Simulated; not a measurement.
Input of a run:

The input input.yaml:

```yaml
crystal:
  lattice:
    - [3.861, 0.0, 0.0]
    - [-1.9305, 3.343724084, 0.0]
    - [0.0, 0.0, 5.297]
  atoms:
    - { symbol: Te, position: [0.674669, 0.338456, 0.750229] }
    - { symbol: Te, position: [0.32365, 0.668797, 0.252864] }
    - { symbol: Ni, position: [-0.013976, 0.005871, -0.005008], spin: 1.0 }
kpoints:
  mp_grid: { grid: [8, 8, 5] }
scf:
  occupations: { method: fermi_dirac, width: 0.05 }
hamiltonian:
  xc: pbesol
  pseudopotentials: { kind: all_electron, lapw: { basis_error: 0.001 } }
magnetization:
  spin_polarized: true
output:
  forces: true
  stress: true
  eigenvalues: true
  populations: true
```

Potentials or basis: all-electron LAPW, scalar-relativistic.

Launch:

```console
$ dft run input.yaml --threads 4 --pin off --max-ram 12288MiB --backend cpu --events-out ev --progress --plain --runs-dir out
```

(1) Estimate the net moment.

(2) Predict the pressure.

Results:

(1) 0.00 μB per cell.

(2) -3.2 GPa.

Caveat: the starting moments weren't kept.

The PBEsol single point behind this (3 atoms in its input) took 2.7 min of wall time on 4 threads of Arm Neoverse V2, with a peak memory of 1.5 GiB. The host was shared with other jobs. The program was a development build.
